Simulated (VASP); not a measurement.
# GaP: heating by molecular dynamics

GaP, F-43m (no. 216), 24 atoms in the cell. PBE, molecular dynamics; PAW potentials Ga, P (PBE set).

Ensemble: ramp; Target temperature (K): 300; Final target temperature (K): 1100; Thermostat: Nose-Hoover, SMASS 0.1.

## Input

INCAR:
```
ALGO = Normal ; EDIFF = 1E-5
ENCUT = 260 ; GGA = PE
IBRION = 0 ; ISIF = 2
ISMEAR = 0 ; ISYM = 0
KPAR = 2 ; LASPH = True
LCHARG = False ; LREAL = Auto
LWAVE = False ; MDALGO = 2
NCORE = 4 ; NELM = 60
NELMIN = 4 ; NSW = 237
POTIM = 2.0 ; PREC = Normal
RANDOM_SEED = 464502 0 0 ; SIGMA = 0.05
SMASS = 0.1 ; TEBEG = 300
TEEND = 1100
```

KPOINTS:
```
k-points
0
Monkhorst-Pack
  2 2 1
```

POSCAR:
```
GaP
1.0
    0.0000000000      5.4505000000      5.4505000000
    5.4505000000      0.0000000000      5.4505000000
    8.1757500000      8.1757500000      0.0000000000
Ga P
12 12
Direct
    0.0000000000      0.0000000000      0.0000000000
    0.0000000000      0.0000000000      0.3333333333
    0.0000000000      0.0000000000      0.6666666667
    0.0000000000      0.5000000000      0.0000000000
    0.0000000000      0.5000000000      0.3333333333
    0.0000000000      0.5000000000      0.6666666667
    0.5000000000      0.0000000000      0.0000000000
    0.5000000000      0.0000000000      0.3333333333
    0.5000000000      0.0000000000      0.6666666667
    0.5000000000      0.5000000000      0.0000000000
    0.5000000000      0.5000000000      0.3333333333
    0.5000000000      0.5000000000      0.6666666667
    0.3750000000      0.3750000000      0.2500000000
    0.3750000000      0.3750000000      0.5833333333
    0.3750000000      0.3750000000      0.9166666667
    0.3750000000      0.8750000000      0.2500000000
    0.3750000000      0.8750000000      0.5833333333
    0.3750000000      0.8750000000      0.9166666667
    0.8750000000      0.3750000000      0.2500000000
    0.8750000000      0.3750000000      0.5833333333
    0.8750000000      0.3750000000      0.9166666667
    0.8750000000      0.8750000000      0.2500000000
    0.8750000000      0.8750000000      0.5833333333
    0.8750000000      0.8750000000      0.9166666667
```

Commands:
```
cat potpaw_PBE.64/Ga/POTCAR potpaw_PBE.64/P/POTCAR > POTCAR
mpirun -np 8 vasp_std > vasp.out
```

## Result

- Mean temperature (K): 695
- Rise of the mean potential energy above the start (meV/atom): 100.0
- Mean pressure (GPa): 4.22
- Electronic steps per ionic step after the first: 4.0

Course of the run:

| Time (fs) | Temperature (K) | Potential energy less the first (meV/atom) |
|---|---|---|
| 2 | 303 | 0.0 |
| 38 | 373 | 21.6 |
| 74 | 330 | 69.5 |
| 110 | 179 | 99.2 |
| 148 | 437 | 158.4 |
| 184 | 418 | 91.9 |
| 220 | 840 | 90.6 |
| 256 | 893 | 54.4 |
| 292 | 792 | 37.3 |
| 328 | 1320 | 100.7 |
| 366 | 1004 | 98.7 |
| 402 | 1256 | 189.0 |
| 438 | 1010 | 201.8 |
| 474 | 860 | 161.0 |

REPORT:
```
MDALGO =   2
               SCALING =       0
                 CNEXP =     9.000   14.000
           RANDOM_SEED =            464502                0                0

   original number of atomic DOF:         69
   number of independent constraints:      0
   number of active DOF:                  69

========================================
         MD step No.       1
========================================

  Atomic velocities initialized by STEP_tb

  >Energies
                    E_tot             E_pot             E_kin               EPS                ES
   e_b>   -0.10745587E+03   -0.10835791E+03    0.90204531E+00    0.00000000E+00    0.00000000E+00

  >Temperature
               T_sim     T_inst
   tmprt>    303.376    303.413

  >Thermostat:
           s(n+1) sdot(n+1)      s(n)   sdot(n)        Qs
   s_b>   0.00000   0.00000   0.00000   0.00000   0.10000

           RANDOM_SEED =            464502              144                0

[... steps left out ...]

========================================
         MD step No.     237
========================================

  >Energies
                    E_tot             E_pot             E_kin               EPS                ES
   e_b>   -0.11408455E+03   -0.10449396E+03    0.25554090E+01    0.46087096E-01   -0.12192086E+02

  >Temperature
               T_sim     T_inst
   tmprt>   1100.000    859.539

  >Thermostat:
           s(n+1) sdot(n+1)      s(n)   sdot(n)        Qs
   s_b>  -1.89242  -0.03224  -1.86406  -0.02447   0.10000

           RANDOM_SEED =            464502              144                0
```

OSZICAR:
```
N       E                     dE             d eps       ncg     rms          rms(c)
DAV:   1     0.253387234386E+03    0.25339E+03   -0.24822E+04   244   0.757E+02
DAV:   2    -0.881667921422E+02   -0.34155E+03   -0.32181E+03   310   0.159E+02
DAV:   3    -0.111179390594E+03   -0.23013E+02   -0.22757E+02   288   0.429E+01
DAV:   4    -0.111833675209E+03   -0.65428E+00   -0.65117E+00   320   0.779E+00
DAV:   5    -0.111848116499E+03   -0.14441E-01   -0.14410E-01   312   0.110E+00    0.186E+01
DAV:   6    -0.108923256486E+03    0.29249E+01   -0.52009E+00   288   0.534E+00    0.117E+01
DAV:   7    -0.108392258805E+03    0.53100E+00   -0.29030E+00   304   0.409E+00    0.308E+00
DAV:   8    -0.108352846043E+03    0.39413E-01   -0.38375E-01   280   0.158E+00    0.590E-01
DAV:   9    -0.108357053995E+03   -0.42080E-02   -0.20572E-02   296   0.494E-01    0.238E-01
DAV:  10    -0.108357318405E+03   -0.26441E-03   -0.57025E-04   299   0.798E-02    0.847E-02
DAV:  11    -0.108357868127E+03   -0.54972E-03   -0.63721E-04   296   0.823E-02    0.299E-02
DAV:  12    -0.108357907434E+03   -0.39306E-04   -0.42143E-05   259   0.224E-02    0.179E-02
[... left out ...]
    230 T=   878. E= -.11381694E+03 F= -.10392505E+03 E0= -.10392505E+03  EK= 0.26111E+01 SP= -.13E+02 SK= 0.30E+00
    236 T=   794. E= -.11404778E+03 F= -.10439481E+03 E0= -.10439481E+03  EK= 0.23613E+01 SP= -.12E+02 SK= 0.15E-01
[... last step whole ...]
       N       E                     dE             d eps       ncg     rms          rms(c)
DAV:   1    -0.104493882886E+03   -0.99072E-01   -0.12208E-04   294   0.149E+00    0.391E-02
DAV:   2    -0.104493958264E+03   -0.75378E-04   -0.78789E-04   262   0.898E-02    0.319E-02
DAV:   3    -0.104493957999E+03    0.26498E-06   -0.15040E-05   216   0.147E-02    0.219E-02
DAV:   4    -0.104493956999E+03    0.99980E-06   -0.34371E-06   160   0.666E-03
    237 T=   860. E= -.11408455E+03 F= -.10449396E+03 E0= -.10449396E+03  EK= 0.25554E+01 SP= -.12E+02 SK= 0.46E-01
```

Limits: 474 fs of 24 atoms are too short for converged averages.

VASP 6.6.1 took 927 s on 8 cores (Intel Xeon Platinum 8175M @ 2.50GHz (Skylake/Cascade Lake)), a shared host.
